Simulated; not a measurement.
The system is SbAs.

```
Sb As
1.0
     2.03271    1.17359    3.71659
    -2.03271    1.17359    3.71659
     0.00000   -2.34718    3.71659
Sb As
1 1
Direct
  0.77090 0.77090 0.77090
  0.22910 0.22910 0.22910
```

The cell is a database's computed one.

| Property | Result |
| --- | --- |
| Program | unnamed code |
| Task | relaxation of cell and atoms |
| Functional | PBE |
| Dispersion | D3(BJ)-ATM |
| Potentials or basis | built-in PAW |
| Cutoff | 420 eV (not typed: the program's choice for these potentials) |
| k mesh | 8 × 8 × 8 |
| Occupations | fermi-dirac, width 0.05 eV |
| Spin | no spin polarisation |

At the start: volume 26.60 Å³/atom.

Where does the relaxation end?

It ends after 6 steps and the volume is 25.20 Å³/atom (-5.3 %); space group R3m (No. 160, to 0.05 Å).

The path:
```
step  energy change (eV)  largest force (eV/Å)  volume (Å³)
   1              0.0000                0.1625        53.20
   2             -0.0114                0.1314        49.11
   3             -0.0241                0.0422        50.50
   4             -0.0257                0.0288        50.49
   5             -0.0258                0.0022        50.40
   6             -0.0253                0.0022        50.40
```

Final structure:
```
Sb As
1.0
     2.03224    1.17331    3.52259
    -2.03224    1.17331    3.52259
     0.00000   -2.34663    3.52259
Sb As
1 1
Cartesian
  0.0000 0.0000 8.1019
  0.0000 0.0000 2.4659
```

Caveat: the plane-wave basis is chosen anew once the cell has moved, so the energies of steps on either side of that aren't comparable; pairwise dispersion overbinds metals, which lowers pressure and volume.

The run behind this (2 atoms in its input) took 20 s on 2 threads of Arm Neoverse V2, with a peak memory of 0.4 GiB. Command: `dft run input.yaml --threads 2 --pin off --max-ram 5632MiB --backend cpu --events-out ev --progress --plain --runs-dir out`. The host was shared with other jobs. The program was a development build.
